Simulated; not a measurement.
**Pa under changes of volume**

One of the cells (25.441 Å³/atom); the others are scaled copies at fixed shape and fractional positions:

```
Pa
1.0
    -1.97550    1.97550    1.62972
     1.97550   -1.97550    1.62972
     1.97550    1.97550   -1.62972
Pa
1
Direct
  0.00000 0.00000 0.00000
```

* Program: an electronic-structure code
* Functional: BLYP
* Potentials or basis: all-electron LAPW, Dirac moment of small components
* Cutoff: 235 eV (chosen from the basis error)
* Basis error allowed: 0.001 eV/atom
* k mesh: 11 × 11 × 11
* Occupations: cold, width 0.01 eV
* Spin: collinear spin, program default start

```csv
volume (Å³/atom),energy over the lowest point (meV/atom),pressure (GPa)
23.944,?,?
24.443,68.14,9.7
24.942,41.29,7.5
25.441,21.19,5.4
25.939,7.67,3.4
26.438,0.00,1.5
```

What does the run at 23.944 Å³/atom give?

Energy over the lowest point 102.49 meV/atom; pressure 12.5 GPa.

Worked out: A Birch-Murnaghan fit of order 3 (a polynomial in V^(-2/3)) to the other rows has its minimum at 26.87 Å³/atom, just outside them, with B0 = V·E''(V) = 91 GPa (rough, since the energies scatter) at fixed shape and positions, which overstates the stiffness. It gives 102.36 meV/atom at 23.944 Å³/atom, against the run's 102.49, and -dE/dV = 12.2 GPa, against 12.5.

Energies are extrapolated to zero smearing.

Caveats: an open f shell can end in a state above the lowest; the starting moments weren't kept.

Time and hardware: 6 timed runs behind this (BLYP single point) needed 35 to 63 s of wall time each (median 40 s), on 2 threads of Intel Xeon Platinum 8488C (Sapphire Rapids). Launch command: `dft run input.yaml --threads 2 --pin off --max-ram 5120MiB --backend cpu --events-out ev --progress --plain --runs-dir out`. The hosts were shared, and the program was a development build.
